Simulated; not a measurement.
**Cost of a DFT run on Fe2O3**

```yaml
crystal:
  lattice:
    - [4.3615533019, -2.51777, 0.0]
    - [4.3615533019, 2.51777, 0.0]
    - [-2.9062744645, 0.0, 4.5838597777]
  atoms:
    - { symbol: Fe, position: [0.35527, 0.85527, 0.56581], spin: 5.0 }
    - { symbol: Fe, position: [0.14473, 0.64473, 0.93419], spin: 5.0 }
    - { symbol: Fe, position: [0.64473, 0.14473, 0.43419], spin: 5.0 }
    - { symbol: Fe, position: [0.85527, 0.35527, 0.06581], spin: 5.0 }
    - { symbol: O, position: [0.559, 0.441, 0.25] }
    - { symbol: O, position: [0.441, 0.559, 0.75] }
    - { symbol: O, position: [0.945, 0.757, 0.252] }
    - { symbol: O, position: [0.243, 0.055, 0.248] }
    - { symbol: O, position: [0.055, 0.243, 0.748] }
    - { symbol: O, position: [0.757, 0.945, 0.752] }
magnetization:
  spin_polarized: true
kpoints:
  mp_grid: { grid: [6, 6, 5] }
scf:
  occupations: { method: fermi_dirac, width: 0.02 }
hamiltonian:
  xc: pbe
  pseudopotentials: { kind: paw }
output:
  forces: true
  stress: true
  populations: true
  efg:
    quadrupole_moments_barn: { Fe: 0.16, O: -0.02558 }
    contact_densities: true
  write_density: true
  write_potential: true
  elf: true
  volumetric_format: npy
```

The quadrupole moment typed for Fe is that of the 14.4 keV Mössbauer state of ⁵⁷Fe; the ground state has I = 1/2 and no quadrupole moment.

```sh
dft run input.yaml --threads 1 --pin off --max-ram 3072MiB --backend cpu --events-out ev --progress --plain --runs-dir out
```

It runs on 1 thread of Arm Neoverse N1 (aarch64; 36 cores open to the job, memory cap 3.0 GiB, no GPU), a shared host with a load of 0.9 a core.

Q: Estimate the wall time and the peak memory.

A: About 8.2 min of wall time (8.2 min of CPU time) and 2.2 GiB. The run holds 100 valence electrons in 72 bands, about 1935 plane waves a k-point and 55 irreducible k-points, and took 17 SCF iterations. Times on a shared host vary by tens of per cent.
